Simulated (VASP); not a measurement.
# BeS (F-43m) in VASP: notebook

One crystal, BeS, is run at these levels: PBE; tasks: single point.

Everything below comes from runs of VASP 6.6.1. Logs are shortened: lines on timing, memory, paths and dates and some standing lists are left out, and cuts for length are marked.

## (1) The undisturbed crystal

The structure is cubic, space group F-43m (No. 216). Conventional cell: a = 4.876 Å, b = 4.876 Å, c = 4.876 Å, α = 90.00°, β = 90.00°, γ = 90.00°. Be (site symmetry -43m) is surrounded by 4 S at 2.11 Å. S (site symmetry -43m) is surrounded by 4 Be at 2.11 Å.

## (2) Single point, PBE (strained and moved within a subgroup)

Contents of INCAR:

```
SYSTEM = BeS
ALGO     = Normal         ! electronic algorithm
EDIFF    = 1E-6           ! SCF threshold, eV
ENCUT    = 520            ! plane-wave cutoff, eV
GGA      = PE             ! functional
ISIF     = 2              ! what is computed and relaxed
ISMEAR   = 0              ! smearing method
LASPH    = .TRUE.         ! aspherical terms in the spheres
LCHARG   = .FALSE.        ! write CHGCAR
LREAL    = .FALSE.        ! projectors in reciprocal space
LWAVE    = .FALSE.        ! write WAVECAR
NBANDS   = 11             ! bands
NELM     = 60             ! most SCF steps
PREC     = Accurate       ! precision mode
SIGMA    = 0.02           ! smearing width, eV
```

Contents of KPOINTS:

```
k-points
0
G
  8 8 8
  0 0 0
```

Contents of POSCAR:

```
BeS
1.0
    0.0000000000      2.4306745000      2.4306745000
    2.4306745000      0.0000000000      2.4306745000
    2.4306745000      2.4306745000      0.0000000000
Be S
1 1
Direct
    0.0000000000      0.0000000000      0.0000000000
    0.7500000000      0.7500000000      0.7500000000
```

Potentials or basis: VASP PAW PBE potentials, release 64 (Be, S).

On the command line:

```console
$ cat potpaw_PBE.64/Be/POTCAR potpaw_PBE.64/S/POTCAR > POTCAR
$ mpirun -np 1 vasp_std > vasp.out
```

OUTCAR:

```text
SYSTEM = BeS
   EDIFF = 1E-6
   ENCUT = 520
   GGA = PE
   ISIF = 2
   ISMEAR = 0
   LASPH = .TRUE.
   LREAL = .FALSE.
   NELM = 60
   PREC = Accurate

 ion  position               nearest neighbor table
   1  0.000  0.000  0.000-   2 2.11   2 2.11   2 2.11   2 2.11
   2  0.750  0.750  0.750-   1 2.11   1 2.11   1 2.11   1 2.11

  LATTYP: Found a face centered cubic cell.
 ALAT       =     4.8613490000

  Lattice vectors:

 A1 = (   0.0000000000,   2.4306745000,   2.4306745000)
 A2 = (   2.4306745000,   0.0000000000,   2.4306745000)
 A3 = (   2.4306745000,   2.4306745000,   0.0000000000)

Analysis of symmetry for initial positions (statically):
=====================================================================
 Subroutine PRICEL returns:
 Original cell was already a primitive cell.

 Routine SETGRP: Setting up the symmetry group for a
 face centered cubic supercell.

 Subroutine GETGRP returns: Found 24 space group operations
 (whereof 24 operations were pure point group operations)
 out of a pool of 48 trial point group operations.

The static configuration has the point symmetry T_d .

Analysis of symmetry for dynamics (positions and initial velocities):
=====================================================================
 Subroutine PRICEL returns:
 Original cell was already a primitive cell.

 Routine SETGRP: Setting up the symmetry group for a
 face centered cubic supercell.

 Subroutine GETGRP returns: Found 24 space group operations
 (whereof 24 operations were pure point group operations)
 out of a pool of 48 trial point group operations.

The dynamic configuration has the point symmetry T_d .

 Subroutine INISYM returns: Found 24 space group operations
 (whereof 24 operations are pure point group operations),
 and found     1 'primitive' translations

----------------------------------------------------------------------------------------

                                     Primitive cell

  volume of cell :      28.7217

  direct lattice vectors                    reciprocal lattice vectors
     0.000000000  2.430674500  2.430674500    -0.205704219  0.205704219  0.205704219
     2.430674500  0.000000000  2.430674500     0.205704219 -0.205704219  0.205704219
     2.430674500  2.430674500  0.000000000     0.205704219  0.205704219 -0.205704219

  length of vectors
     3.437492844  3.437492844  3.437492844     0.356290159  0.356290159  0.356290159

  position of ions in fractional coordinates (direct lattice)
     0.000000000  0.000000000  0.000000000
     0.750000000  0.750000000  0.750000000

  ion indices of the primitive-cell ions
   primitive index   ion index
                 1           1
                 2           2

----------------------------------------------------------------------------------------

 KPOINTS: k-points

Automatic generation of k-mesh.
 Grid dimensions read from file:
 generate k-points for:    8    8    8

 Generating k-lattice:

  Cartesian coordinates                     Fractional coordinates (reciprocal lattice)
    -0.025713027  0.025713027  0.025713027     0.125000000  0.000000000  0.000000000
     0.025713027 -0.025713027  0.025713027     0.000000000  0.125000000  0.000000000
     0.025713027  0.025713027 -0.025713027     0.000000000  0.000000000  0.125000000

  Length of vectors
     0.044536270  0.044536270  0.044536270

  Shift w.r.t. Gamma in fractional coordinates (k-lattice)
     0.000000000  0.000000000  0.000000000

 Subroutine IBZKPT returns following result:
 ===========================================

 Found     29 irreducible k-points:

 Following reciprocal coordinates:
            Coordinates               Weight
  0.000000  0.000000  0.000000      1.000000
  0.125000  0.000000  0.000000      8.000000
  0.250000  0.000000  0.000000      8.000000
  0.375000  0.000000  0.000000      8.000000
  0.500000  0.000000  0.000000      4.000000
  0.125000  0.125000  0.000000      6.000000
[... 16 lines left out ...]
  0.500000  0.250000  0.125000     48.000000
 -0.375000  0.250000  0.125000     24.000000
 [... further k-points ...]
   k-points           NKPTS =     29   k-points in BZ     NKDIM =     29   number of bands    NBANDS=     11
   number of dos      NEDOS =    301   number of ions     NIONS =      2
   total plane-waves  NPLWV =  21952
   dimension x,y,z NGX =    28 NGY =   28 NGZ =   28
   dimension x,y,z NGXF=    56 NGYF=   56 NGZF=   56
   ions per type =               1   1
   NGX,Y,Z   is equivalent  to a cutoff of  13.54, 13.54, 13.54 a.u.
   NGXF,Y,Z  is equivalent  to a cutoff of  27.08, 27.08, 27.08 a.u.
 SYSTEM =  BeS
   PREC   = accura    normal or accurate (medium, high low for compatibility)
   ISTART =      0    job   : 0-new  1-cont  2-samecut
   ICHARG =      2    charge: 1-file 2-atom 10-const
   ISPIN  =      1    spin polarized calculation?
   LNONCOLLINEAR =      F non collinear calculations
   LSORBIT =      F    spin-orbit coupling
   LASPH  =      T    aspherical Exc in radial PAW
   ENCUT  =  520.0 eV  38.22 Ry    6.18 a.u.   6.39  6.39  6.39*2*pi/ulx,y,z
   NELM   =     60;   NELMIN=  2; NELMDL= -5     # of ELM steps
   EDIFF  = 0.1E-05   stopping-criterion for ELM
   LREAL  =      F    real-space projection
   EDIFFG = 0.1E-04   stopping-criterion for IOM
   NSW    =      0    number of steps for IOM
   IBRION =     -1    ionic relax: 0-MD 1-quasi-New 2-CG
   NFREE  =      0    steps in history (QN), initial steepest desc. (CG)
   ISIF   =      2    stress and relaxation
   ISYM   =      2    0-nonsym 1-usesym 2-fastsym
   POTIM  = 0.5000    time-step for ionic-motion
   TEBEG  =    0.0;   TEEND  =   0.0 temperature during run
   PSTRESS=    0.0 pullay stress
   NELECT =       8.0000    total number of electrons
   NUPDOWN=      -1.0000    fix difference up-down
   EMIN   =  10.00;   EMAX   =-10.00  energy-range for DOS
   EFERMI =   0.00;   METHOD = LEGACY
   ISMEAR =     0;   SIGMA  =   0.02  broadening in eV -4-tet -1-fermi 0-gaus
   EFERMI_NEDOS =   21; number of points for ismear=-14 and -15
   IALGO  =     38    algorithm
   IMIX   =      4    mixing-type and parameters
     AMIX     =   0.40;   BMIX     =  1.00
     AMIX_MAG =   1.60;   BMIX_MAG =  1.00
  volume/ion in A,a.u.               =      14.36        96.91
  Fermi-wavevector in a.u.,A,eV,Ry     =   1.069140  2.020382 15.552288  1.143061
  Thomas-Fermi vector in A             =   2.204810
   LORBIT       =      0    0 simple, 1 ext, 2 COOP (PROOUT), +10 PAW based schemes
   GGA     = PE    functional components
   LHFCALC =     F    Hartree Fock is set to
   AEXX    =    0.0000 exact exchange contribution
   IVDW    =     0    specifies the selected vdW correction
   LEPSILON=     F    determine dielectric tensor
   LRPA    =     F    only Hartree local field effects (RPA)
 non-spin polarized calculation
 Gauss-broadening in eV      SIGMA  =   0.02
  energy-cutoff  :      520.00
  volume of cell :       28.72
 maximum number of plane-waves:       785
 NGX is ok and might be reduce to    28
   NGX = 13   NGY = 13   NGZ = 13

 number of electron       7.9999999 magnetization

 Free energy of the ion-electron system (eV)
  ---------------------------------------------------
  ext. energy  EPLUGINS =         0.00000000
  ---------------------------------------------------
  free energy    TOTEN  =       -10.01255686 eV

  energy without entropy =      -10.01255686  energy(sigma->0) =      -10.01255686

 E-fermi :   4.1871     XC(G=0):  -9.7018

 val. band max:        4.1026025546   @ k =   0.0000   0.0000   0.0000
 cond. band min:       7.2290102792   @ k =   0.5000   0.5000   0.0000
 fundamental gap:      3.1264077246
 Fermi energy:         4.1870826107

 k-point     1 :       0.0000    0.0000    0.0000
  band No.  band energies     occupation
      1      -9.5432      2.00000
      2       4.1026      2.00000
      3       4.1026      2.00000
      4       4.1026      2.00000
      5       9.7752      0.00000
      6       9.7752      0.00000
      7       9.7752      0.00000
      8       9.9292      0.00000
      9      16.9026      0.00000
     10      16.9026      0.00000
     11      18.9206      0.00000

 k-point     2 :       0.1250    0.0000    0.0000
  band No.  band energies     occupation
      1      -9.3675      2.00000
      2       2.9096      2.00000
      3       3.9055      2.00000
      4       3.9055      2.00000
      5       9.6938      0.00000
      6      10.1283      0.00000
      7      10.1283      0.00000
      8      11.2183      0.00000
      9      16.2181      0.00000
     10      16.2181      0.00000
     11      18.7815      0.00000

 k-point     3 :       0.2500    0.0000    0.0000
  band No.  band energies     occupation
      1      -8.8839      2.00000
      2       0.8209      2.00000
      3       3.5119      2.00000
      4       3.5119      2.00000
      5       9.6383      0.00000
      6      10.6703      0.00000
      7      10.6703      0.00000
      8      13.3231      0.00000
      9      15.9799      0.00000
     10      15.9799      0.00000
     11      18.3325      0.00000
[... 267 lines left out ...]
 k-point    23 :       0.5000    0.2500    0.1250
  band No.  band energies     occupation
      1      -7.9501      2.00000
      2      -0.5611      2.00000
      3       1.4442      2.00000
      4       2.5261      2.00000
      5      10.1018      0.00000
      6      10.9159      0.00000
      7      12.5479      0.00000
      8      13.3706      0.00000
      9      16.7072      0.00000
     10      18.4666      0.00000
     11      20.5302      0.00000

 k-point    24 :      -0.3750    0.2500    0.1250
  band No.  band energies     occupation
      1      -7.6798      2.00000
      2      -1.1095      2.00000
      3       1.3492      2.00000
      4       2.2829      2.00000
      5      10.2054      0.00000
      6      10.6762      0.00000
      7      13.2079      0.00000
      8      14.5898      0.00000
      9      15.5290      0.00000
     10      19.3874      0.00000
     11      20.0288      0.00000

 [... further k-points ...]

------------------------ aborting loop because EDIFF is reached ----------------------------------------

  FORCE on cell =-STRESS in cart. coord.  units (eV):
  Direction    XX          YY          ZZ          XY          YZ          ZX
  --------------------------------------------------------------------------------------
  -------------------------------------------------------------------------------------
  Total        0.1569931      0.1569931      0.1569931      0.0000000     -0.0000000      0.0000000
  in kB        8.7575102      8.7575102      8.7575102      0.0000000     -0.0000000      0.0000000
  external PRESSURE =       8.7575102 kB  Pullay stress =       0.0000000 kB

 VOLUME and BASIS-vectors are now :
 -----------------------------------------------------------------------------
  energy-cutoff  :      520.00
  volume of cell :       28.72
      direct lattice vectors                 reciprocal lattice vectors
     0.000000000  2.430674500  2.430674500    -0.205704219  0.205704219  0.205704219
     2.430674500  0.000000000  2.430674500     0.205704219 -0.205704219  0.205704219
     2.430674500  2.430674500  0.000000000     0.205704219  0.205704219 -0.205704219

 POSITION                                       TOTAL-FORCE (eV/Angst)
 -----------------------------------------------------------------------------------
      0.00000      0.00000      0.00000         0.000000      0.000000      0.000000
      3.64601      3.64601      3.64601        -0.000000     -0.000000     -0.000000
 -----------------------------------------------------------------------------------
    total drift:                               -0.000000     -0.000000     -0.000000

  FREE ENERGIE OF THE ION-ELECTRON SYSTEM (eV)
  ---------------------------------------------------
  free  energy   TOTEN  =       -10.0125568565 eV

  energy  without entropy=      -10.0125568565  energy(sigma->0) =      -10.01255686
```

Wall time 6.4 s (1 thread of Intel Xeon 6975P-C (Granite Rapids), shared host); peak memory 0.14 GiB.

What came out:

| Item | Value |
| --- | --- |
| Free energy | -10.0126 eV |
| Pressure | 0.9 GPa |
| Band gap on the k mesh | 3.13 eV, indirect (least direct gap 5.67 eV) |

A k mesh can miss the band edges.

## (3) Single point, PBE (all atoms moved at random, cell strained at random)

Contents of INCAR:

```
PREC     = Accurate       # precision mode
ENCUT    = 520            # plane-wave cutoff, eV
EDIFF    = 1E-6           # SCF threshold, eV
ISMEAR   = 0              # smearing method
SIGMA    = 0.02           # smearing width, eV
LREAL    = F              # projectors in reciprocal space
LASPH    = T              # aspherical terms in the spheres
NELM     = 100            # most SCF steps
ALGO     = Fast           # electronic algorithm
ISIF     = 2              # what is computed and relaxed
LWAVE    = F              # write WAVECAR
LCHARG   = T              # write CHGCAR
GGA      = PE             # functional
LELF     = T              # ELF
LVHAR    = T            
NBANDS   = 11             # bands
```

Contents of KPOINTS:

```
Automatic mesh
0
Gamma
  8 8 8
```

Contents of POSCAR:

```
BeS
1.0
   -0.0084632500      2.4797322500      2.4611567500
    2.4835880000     -0.0224070000      2.4751005000
    2.4714872500      2.4815752500     -0.0103062500
Be S
1 1
Direct
    0.0000371134     -0.0076247423     -0.0019546392
    0.7499628866      0.7576247423      0.7519546392
```

Potentials or basis: VASP PAW PBE potentials, release 64 (Be, S).

On the command line:

```console
$ cat potpaw_PBE.64/Be/POTCAR potpaw_PBE.64/S/POTCAR > POTCAR
$ mpirun -np 1 vasp_std > vasp.out
```

It took 50 s on 1 thread of Intel Xeon 6975P-C (Granite Rapids), shared host; peak memory 0.21 GiB.

The run converged. Its results:

- Free energy: -9.9734 eV
- Pressure: -4.2 GPa
- Largest force: 0.479 eV/Å
- Band gap on the k mesh: 3.09 eV, indirect (least direct gap 5.10 eV)

Forces in eV/Å, atoms in the order of the input:
```
Be   0.360  0.123  0.291
S   -0.360 -0.123 -0.291
```

Stress tensor (GPa, compression positive):
```
-4.23  1.19  0.29
 1.19 -4.56  1.43
 0.29  1.43 -3.90
```

Levels at points of the mesh, in eV from the valence-band top:
```
           k point  band 2  band 3  band 4  band 5  band 6  band 7
(0.00, 0.00, 0.00)   -0.34   -0.10    0.00    5.10    5.44    5.53
(0.50, 0.00, 0.00)   -5.49   -1.26   -0.91    5.06    6.11    6.76
(0.00, 0.50, 0.00)   -5.43   -1.22   -0.93    5.13    6.18    6.58
(0.50, 0.50, 0.00)   -4.79   -2.60   -2.55    3.09    4.79   12.04
(0.00, 0.00, 0.50)   -5.47   -1.25   -0.93    5.05    6.08    6.77
(0.50, 0.00, 0.50)   -4.85   -2.52   -2.50    3.14    4.85   12.07
(0.00, 0.50, 0.50)   -4.81   -2.59   -2.51    3.12    4.82   12.03
(0.50, 0.50, 0.50)   -5.57   -1.13   -1.02    5.04    6.34    6.69
```

## (4) Single point, PBE (Be replaced by Ba, lengths x 1.355, strained and moved within the space group)

Contents of INCAR:

```
SYSTEM = BaS
PREC = Accurate
ENCUT = 520
EDIFF = 1E-6
ISMEAR = 0
SIGMA = 0.1
LREAL = .FALSE.
LASPH = .TRUE.
NELM = 60
ALGO = Normal
ISIF = 2
LWAVE = .FALSE.
LCHARG = .FALSE.
GGA = PE
NBANDS = 15
```

Contents of KPOINTS:

```
regular mesh
0
G
  4 4 4
  0 0 0
```

Contents of POSCAR:

```
BaS
1.0
    0.0000000000      3.4258277582      3.4258277582
    3.4258277582      0.0000000000      3.4258277582
    3.4258277582      3.4258277582      0.0000000000
Ba S
1 1
Direct
    0.0000000000      0.0000000000      0.0000000000
    0.7500000000      0.7500000000      0.7500000000
```

Potentials or basis: VASP PAW PBE potentials, release 64 (Ba_sv, S).

On the command line:

```console
$ cat potpaw_PBE.64/Ba_sv/POTCAR potpaw_PBE.64/S/POTCAR > POTCAR
$ mpirun -np 1 vasp_std > vasp.out
```

It took 8.2 s on 1 thread of Intel Xeon 6975P-C (Granite Rapids), shared host; peak memory 0.2 GiB.

It converged, with:

| Property | Result |
| --- | --- |
| Free energy | -9.6629 eV |
| Pressure | 3.1 GPa |
| Band gap on the k mesh | 2.88 eV, indirect (least direct gap 3.41 eV) |

Levels at points of the mesh, in eV from the valence-band top:
| k point | band 6 | band 7 | band 8 | band 9 | band 10 | band 11 |
| --- | --- | --- | --- | --- | --- | --- |
| (0.00, 0.00, 0.00) | -0.83 | -0.83 | -0.83 | 2.88 | 5.14 | 5.14 |
| (0.50, 0.00, 0.00) | -0.64 | -0.53 | -0.53 | 4.56 | 5.39 | 5.39 |
| (0.50, 0.50, 0.00) | -1.25 | 0.00 | 0.00 | 3.47 | 4.66 | 6.51 |

Caveat: spin-orbit coupling is left out, which moves the levels of the heavy elements. A k mesh can miss the band edges.

## (5) Single point, PBE (Be replaced by Ba, lengths x 1.355, strained and moved within the space group)

Contents of INCAR:

```
PREC = Accurate
ENCUT = 520
EDIFF = 1E-7
ISMEAR = 0
SIGMA = 0.02
LREAL = False
LASPH = True
NELM = 100
ALGO = Fast
ISIF = 2
LWAVE = False
LCHARG = False
GGA = PE
NBANDS = 15
```

Contents of KPOINTS:

```
Automatic mesh
0
Gamma
  6 6 6
```

POSCAR is that of step 4.

On the command line:

```console
$ cat potpaw_PBE.64/Ba_sv/POTCAR potpaw_PBE.64/S/POTCAR > POTCAR
$ mpirun -np 1 vasp_std > vasp.out
```

It took 18 s on 1 thread of Intel Xeon 6975P-C (Granite Rapids), shared host; peak memory 0.2 GiB.

It converged, with:

* Free energy: -9.6623 eV
* Pressure: 3.1 GPa
* Band gap on the k mesh: 2.88 eV, indirect (least direct gap 3.43 eV)

Levels at points of the mesh, in eV from the valence-band top:
```tsv
k point	band 6	band 7	band 8	band 9	band 10	band 11
(0.00, 0.00, 0.00)	-0.83	-0.83	-0.83	2.88	5.14	5.14
(0.50, 0.00, 0.00)	-0.63	-0.53	-0.53	4.56	5.39	5.39
(0.50, 0.50, 0.00)	-1.25	0.00	0.00	3.47	4.66	6.51
```

Caveat: spin-orbit coupling is left out, which moves the levels of the heavy elements. A k mesh can miss the band edges.

## (6) Summary

```csv
potentials or basis,cell,k mesh,smearing,gap on the mesh (eV),pressure (GPa)
"VASP PAW PBE potentials, release 64 (Be, S)",strained and moved within a subgroup,8 × 8 × 8,gaussian 0.02 eV,3.13,0.9
"VASP PAW PBE potentials, release 64 (Be, S)","all atoms moved at random, cell strained at random",8 × 8 × 8,gaussian 0.02 eV,3.09,-4.2
"VASP PAW PBE potentials, release 64 (Ba_sv, S)","Be replaced by Ba, lengths x 1.355, strained and moved within the space group",4 × 4 × 4,gaussian 0.1 eV,2.88,3.1
"VASP PAW PBE potentials, release 64 (Ba_sv, S)","Be replaced by Ba, lengths x 1.355, strained and moved within the space group",6 × 6 × 6,gaussian 0.02 eV,2.88,3.1
```

Alike in all rows: task single point; level PBE; no spin polarisation; cutoff (eV) 520.

Caveats: spin-orbit coupling is left out, which moves the levels of the heavy elements (some runs).

Absolute energies hang on the potentials; compare differences alone.
